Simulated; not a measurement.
All numbers below come from DFT PBE, scalar-relativistic, plane waves, PAW. Settings: cutoff 420 eV, Γ-centred meshes spaced at most about 0.3 Å⁻¹, and about 0.25 Å⁻¹ or finer for metals (2π included), Gaussian smearing. No spin polarisation.

These are static total energies at zero pressure.

Two relaxed structures of Be2B:

1.

```xyz
3
Lattice="3.3398 0.0000 0.0000 0.0000 3.3398 0.0000 0.0000 0.0000 2.1623" Properties=species:S:1:pos:R:3 pbc="T T T"
Be    1.6699    0.0000    0.0000
Be    0.0000    1.6699    0.0000
B     0.0000    0.0000    1.0811
```

2.

```xyz
3
Lattice="0.0000 2.2846 2.2846 2.2846 0.0000 2.2846 2.2846 2.2846 0.0000" Properties=species:S:1:pos:R:3 pbc="T T T"
Be    1.1423    1.1423    1.1423
Be    3.4270    3.4270    3.4270
B     0.0000    0.0000    0.0000
```

**Question.** Which would you expect to be lower, and how large is the difference?

**Answer.** Cell 2 is lower, by 235 meV/atom. Cell 1 has space group P4/mmm (No. 123), 8.0 Å³/atom and no gap on its mesh; cell 2 has the anti-fluorite type, space group Fm-3m (No. 225), 7.9 Å³/atom and no gap. Counting B atoms around Be (those within 1.25 times the shortest such distance or 1.15 times the sum of covalent radii, 1.27 where that leaves under three), cell 1 and cell 2 both have Be 4. Even the lower one lies +0.04 eV/atom against the reference forms of the elements (uncorrected), so neither is stable at this level. Origin: cell 1, invented; cell 2, reached from a cell as deposited in COD, among other starts. Shaken at random and relaxed again, cell 2 came back. Checks on cell 2: no imaginary mode at Γ (other wave vectors untested).

Cells without such a test can be saddle points.
